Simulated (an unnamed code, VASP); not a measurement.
**C in VASP and in the unnamed code**

Contents of INCAR:

```
SYSTEM = C
ALGO = Fast
EDIFF = 1E-7
EDIFFG = -0.01
ENCUT = 900
GGA = PE
IBRION = 2
ISIF = 3
ISMEAR = -1
LASPH = .True.
LCHARG = .False.
LREAL = .False.
LWAVE = .False.
NELM = 60
NSW = 40
PREC = Accurate
SIGMA = 0.05
```

The input KPOINTS:

```
k-points
0
Gamma
  13 13 8
  0 0 0
```

Contents of POSCAR:

```
C
1.0
    2.1273203072     -1.2282824400      0.0000000000
    2.1273203072      1.2282824400      0.0000000000
   -1.3790696309      0.0000000000      3.5028300786
C
2
Direct
    0.1666444700      0.1666444700      0.9999069600
    0.8333555300      0.8333555300      0.0000930400
```

Contents of input.yaml:

```yaml
crystal:
  lattice:
    - [2.1273203072, -1.22828244, 0.0]
    - [2.1273203072, 1.22828244, 0.0]
    - [-1.3790696309, 0.0, 3.5028300786]
  atoms:
    - { symbol: C, position: [0.16664447, 0.16664447, 0.99990696] }
    - { symbol: C, position: [0.83335553, 0.83335553, 9.304e-05] }
hamiltonian:
  xc: pbe
  pseudopotentials: { kind: paw }
kpoints:
  mp_grid: { grid: [13, 13, 8] }
scf:
  occupations: { method: fermi_dirac, width: 0.05 }
output:
  forces: true
  stress: true
  eigenvalues: true
  write_density: true
  write_potential: true
  elf: true
  volumetric_format: npy
relax:
  f_tol: 0.01
  max_steps: 40
  cell: { stress_tol: 0.05 }
```

This is a stacking variant of graphite.

Alike in both runs: task relaxation of cell and atoms; functional PBE; k mesh 13 × 13 × 8; occupations fermi-dirac, width 0.05 eV; no spin polarisation.

|  | VASP | unnamed code |
| --- | --- | --- |
| version | VASP 6.6.1 | unnamed code |
| potentials or method | VASP PAW PBE potentials, release 64 (C) | unnamed-code PAW |
| plane-wave cutoff (eV) | 900 | 420 |
| valence electrons in the cell | 8 | 8 |

```tsv
	VASP	unnamed code	unnamed code less VASP
gap on the k mesh at the Fermi level, each at its own relaxed structure (eV)	1.29	1.37	+0.079
relaxed volume (Å³/atom)	10.67	11.27	+0.598
relaxed cell length with the largest relative difference (Å)	4.284	4.505	+0.2214
energy change over the relaxation (meV/atom)	-8	-10	-1.7
```

One of these differences is far larger than is usual between the two programs; its cause wasn't traced.

Caveats: the volume moved by over 15 %; this functional lacks dispersion, which binds the layers, so the pressure and a relaxed spacing across them are unreliable, and here the layers came unbound; an odd mesh through Γ misses points on the zone boundary, where band edges often lie (VASP); odd divisions of the mesh miss points on the zone boundary, where band edges often lie, so the gap on the mesh can be too wide (unnamed code); the plane-wave basis is chosen anew once the cell has moved, so the energies of steps on either side of that aren't comparable (unnamed code); the pressure holds a Pulay correction of +0.4 GPa for the finite cutoff (unnamed code).

Cost of the runs:

|  | VASP | unnamed code |
| --- | --- | --- |
| wall time | not given | 57 s |
| run on | 1 core | 2 threads |
| processor | Intel Xeon Platinum 8488C (Sapphire Rapids) | Arm Neoverse V1 |
| launch command | `mpirun -np 1 vasp_std > vasp.out` | `dft run input.yaml --threads 2 --pin off --max-ram 5632MiB --backend cpu --events-out ev --progress --plain --runs-dir out` |

Each run was timed once on a host shared with other jobs, which can slow it. The unnamed code's time covers its whole relaxation, of 22 steps. The unnamed code was a development build. These times show the scale of the cost.
